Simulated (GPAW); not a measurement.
Crystal: Ta.

```
Ta
1.0
    -1.65128    1.65128    1.65128
     1.65128   -1.65128    1.65128
     1.65128    1.65128   -1.65128
Ta
1
Direct
  0.00000 0.00000 0.00000
```

* Program: GPAW 26.7.0
* Task: relaxation of cell and atoms
* Functional: revPBE
* Potentials or basis: the program's PAW data sets (release 1.2.1) made for this functional
* Cutoff: 600 eV
* Basis: pw
* k mesh: 11 × 11 × 11
* Occupations: fermi-dirac, width 0.05 eV
* Spin: no spin polarisation

At the start: pressure 5.6 GPa; volume 18.01 Å³/atom.

Problem. How do energy, volume and symmetry change on relaxing?

Solution. Over 3 steps the energy falls by 8.0 meV/atom and the volume is 18.52 Å³/atom (+2.8 %); space group Im-3m (No. 229, to 0.05 Å).

Step by step:
```csv
step,energy change (eV),largest force (eV/Å),pressure (GPa),volume (Å³)
1,0.0000,0.0000,5.56,18.01
2,-0.0080,0.0000,0.25,18.50
3,-0.0080,0.0000,0.01,18.52
```

Final structure:
```
CELL_PARAMETERS angstrom
-1.66680 1.66680 1.66680
1.66680 -1.66680 1.66680
1.66680 1.66680 -1.66680
ATOMIC_POSITIONS crystal
Ta 0.00000 0.00000 0.00000
```

Caveat: the real-space grid changes only in steps as the cell moves.

The revPBE cell relaxation behind this took 50 s (wall time) on one thread of Arm Neoverse N1. The host was shared with other jobs, which can slow a run.
